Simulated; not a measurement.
# Molecular dynamics of ThTi2O6

The computed numbers are results of PBE, scalar-relativistic (no spin polarisation) in a plane-wave PAW code at 420 eV, Γ-centred 4×4×3 mesh, 0.05 eV Gaussian smearing. The datasets are the program's generated set soft_2.

The chain of runs began from a cell as deposited in COD, expanded in volume.

A 1×1×1 supercell of the relaxed crystal (9 atoms) starts from its ideal positions with Maxwell–Boltzmann velocities for 600 K; NVT with a Langevin thermostat, time step 3.0 fs.

```yaml
crystal:
  lattice:
    - [4.9733762747, -1.9204997594, -0.0111450909]
    - [4.9733762747, 1.9204997594, -0.0111450909]
    - [-3.4508155925, 0.0, 6.1897634344]
  atoms:
    - { symbol: Th, position: [0.0, 0.0, 0.0] }
    - { symbol: Ti, position: [0.823347107, 0.823347107, 0.3926194167] }
    - { symbol: Ti, position: [0.176652893, 0.176652893, 0.6073805833] }
    - { symbol: O, position: [0.2785799634, 0.2785799634, 0.404707637] }
    - { symbol: O, position: [0.7214200366, 0.7214200366, 0.595292363] }
    - { symbol: O, position: [0.9749474393, 0.9749474393, 0.3104415407] }
    - { symbol: O, position: [0.0250525607, 0.0250525607, 0.6895584593] }
    - { symbol: O, position: [0.6544587026, 0.6544587026, 0.1095771843] }
    - { symbol: O, position: [0.3455412974, 0.3455412974, 0.8904228157] }
basis:
  ecutwfc: 420
  ecutrho_ratio: 4
kpoints:
  mp_grid: { grid: [4, 4, 3] }
hamiltonian:
  xc: pbe
scf:
  occupations: { method: gaussian, width: 0.05 }
output:
  forces: true
  stress: true
  eigenvalues: true
md:
  timestep: 3.0
  n_steps: 30
  ensemble: nvt_langevin
  temperature: 600
  initial_velocities: maxwell_boltzmann
  seed: 410688
```

Launched as:
```sh
dft run input.yaml --threads 8 --pin off --max-ram 12288MiB --backend cpu --events-out ev --progress --plain --runs-dir out
```

Task: How do temperature, potential energy and pressure develop over the first steps?

Result: Kinetic energy flows into the lattice: the temperature goes from 533 K to a minimum of 246 K at 12 fs and stands at 936 K after 90 fs, with the potential energy 59 meV/atom over the start. Starting from the bottom of their wells, the modes swing together and trade kinetic for potential energy, and the thermostat adds or takes energy besides: kinetic plus potential energy has changed by 111 meV/atom at the last step. On so few atoms its random kicks make the temperature jump from step to step. The run is far too short for thermal averages. The temperature counts 3N degrees of freedom, and the pressure holds the kinetic part.

```csv
t (fs),T (K),E_pot − E_pot(0) (meV/atom),P (GPa),rms shift (Å)
0.0,533,0.0,0.55,0.000
6.0,347,13.6,0.29,0.048
12.0,246,31.2,-0.18,0.081
18.0,367,36.0,-1.53,0.105
24.0,329,46.0,-2.70,0.130
30.0,293,57.0,-2.99,0.147
36.0,281,60.0,-2.58,0.154
42.0,345,57.8,-1.84,0.155
48.0,365,50.9,-1.43,0.150
54.0,459,45.9,-0.57,0.144
60.0,515,47.9,0.83,0.139
66.0,507,58.6,2.08,0.143
72.0,462,60.1,3.02,0.147
78.0,712,49.6,3.96,0.152
84.0,833,42.1,4.61,0.162
90.0,936,58.9,5.13,0.184
```

Task: At t = 66.0 fs the atoms stand as follows. Give the forces (eV/Å).
```xyz
9
Lattice="4.973 -1.920 -0.011 4.973 1.920 -0.011 -3.451 0.000 6.190" Properties=species:S:1:pos:R:3 pbc="T T T"
Th    0.007   -0.018   -0.071
Ti    6.872    0.057    2.255
Ti   -0.419    0.125    3.792
O     1.377   -0.003    2.560
O     5.180    0.091    3.720
O     8.647    0.229    1.877
O    -2.119   -0.052    4.214
O     6.153    0.059    0.494
O     0.464    0.013    5.431
```

Result: 
```
atom     Fx     Fy     Fz
 Th1  -0.45   0.76  -0.46
 Ti2  -0.88   0.22   1.25
 Ti3   2.30  -0.09  -0.92
  O4   0.38   0.57  -1.29
  O5  -0.65  -0.78  -0.31
  O6  -0.04  -0.32  -0.45
  O7  -0.86   0.05   0.39
  O8   0.88  -0.68   1.10
  O9  -0.67   0.28   0.70
```

It took about 8 core-minutes on a shared host.

For elements this heavy, spin–orbit coupling would shift levels and gaps; it isn't included here.
